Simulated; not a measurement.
# TiSi: a vibration from a frozen displacement

These are results of DFT PBE, scalar-relativistic, plane waves, PAW, not measurements. Cutoff 420 eV, Γ-centred 22×22×16 k-points, Gaussian smearing of 0.15 eV. No spin polarisation. Energies are free energies at this smearing, counted from the undisturbed cell; pressure is positive in compression.

The starting cell (relaxed at this level; with this scan's settings it stands at 0.1 GPa; it needn't be the usual structure):

```yaml
crystal:
  lattice:
    - [1.81923, -2.10241, 0.00000]
    - [1.81923, 2.10241, 0.00000]
    - [0.00000, 0.00000, 3.81847]
  atoms:
    - { symbol: Ti, position: [0.50000, 0.50000, 0.00000] }
    - { symbol: Si, position: [0.00000, 0.00000, 0.50000] }
```

Every Si atom is moved by x along the Cartesian unit vector (0.707, -0.707, 0.000); the cell and all other atoms stay fixed. The cell's volume is 29.21 Å³; the moved atoms weigh 28.085 u together and the others 47.867 u. Some rows repeat others by symmetry and weren't run.

| x (Å) | ΔE (meV/cell) | total force on the moved atoms along the move (eV/Å) | pressure (GPa) |
| --- | --- | --- | --- |
| -0.1000 | 17.18 | 0.3438 | 0.3992 |
| -0.0875 | 13.16 | 0.3007 | 0.3178 |
| -0.0750 | 9.67 | 0.2578 | 0.2472 |
| -0.0500 | 4.30 | 0.1718 | 0.1387 |
| -0.0250 | 1.07 | 0.0859 | 0.0736 |
| 0.0000 | 0.00 | 0.0000 | 0.0520 |
| 0.0250 | 1.07 | -0.0859 | 0.0736 |
| 0.0500 | 4.30 | -0.1718 | 0.1387 |
| 0.0750 | 9.67 | -0.2578 | 0.2472 |
| 0.0875 | 13.16 | -0.3007 | 0.3178 |
| 0.1000 | 17.18 | -0.3438 | 0.3992 |

Question: What frequency belongs to this motion?

Answer: The force constant is k = −dF/dx = 3.437 eV/Å², from the parabola through x = -0.0250, 0 and 0.0250. In every cell the moved atoms swing against the rest, so the mass is μ = m₁m₂/(m₁ + m₂) = 17.700 u, and ν̃ = 521.5 cm⁻¹ × √(|k|/μ) = 230 cm⁻¹. The pattern needn't be a normal mode: ν̃² is then a weighted mean of the squared nonzero frequencies at the zone centre of this cell, so it lies between the lowest and the highest of them.

Question: How far does the harmonic law reach?

Answer: At x = -0.100 Å, kx²/2 = 17.18 meV against the computed 17.18 meV (+0.0 %): the well is still close to harmonic there.

Question: The pressure changes with x². What does that say about the frequency under compression?

Answer: With E = k(V)x²/2, k ∝ V^(−2γ) and x scaling with the cell as V^(1/3), P − P0 = −∂E/∂V = (2γ − 2/3) ΔE/V. At x = 0.0500 Å, V(P − P0) = 29.21 × 0.08667 / 160.2 eV = 15.80 meV and ΔE = 4.30 meV, so γ = 1/3 + V(P − P0)/(2ΔE) = 2.17. This is the Grüneisen parameter of the motion under uniform scaling of the cell: shrinking the cell evenly by 1 % in volume raises the frequency by about 2.17 %.

In a metal these slopes depend on the k mesh and the smearing.

The Si sublattice sits in a stable, almost perfectly parabolic well against Ti, at 230 cm⁻¹. The cell is an orthorhombically distorted, layered ordering of an fcc-like lattice, and the motion slides Si layers over Ti layers. Some Ti–Si contacts shorten while others lengthen. Inversion symmetry removes the cubic term, and the quartic one is evidently small over this range.

The restoring force probably comes mainly from Ti 3d–Si 3p bonding and short-range repulsion. Both stiffen as the contacts shorten, which fits the positive Grüneisen parameter of 2.17 and the pressure rising with displacement.

The direction chosen lies diagonally between two inequivalent in-plane axes. The squared frequency is therefore the equal-weight mean of those of the two in-plane optical modes, and the mode along the stacking axis doesn't enter. TiSi is known to crystallise in the FeB type, so the value shouldn't be assigned to a measured line of that phase. Nor does a restoring force along this one path establish dynamical stability, which also depends on zone-boundary modes and elastic shear.

Timing: 6 of the runs behind this (PBE single point; inputs of 2 atoms) took 22 to 79 s of wall time each (median 78 s), on one thread (processor not recorded). The program was a development build.
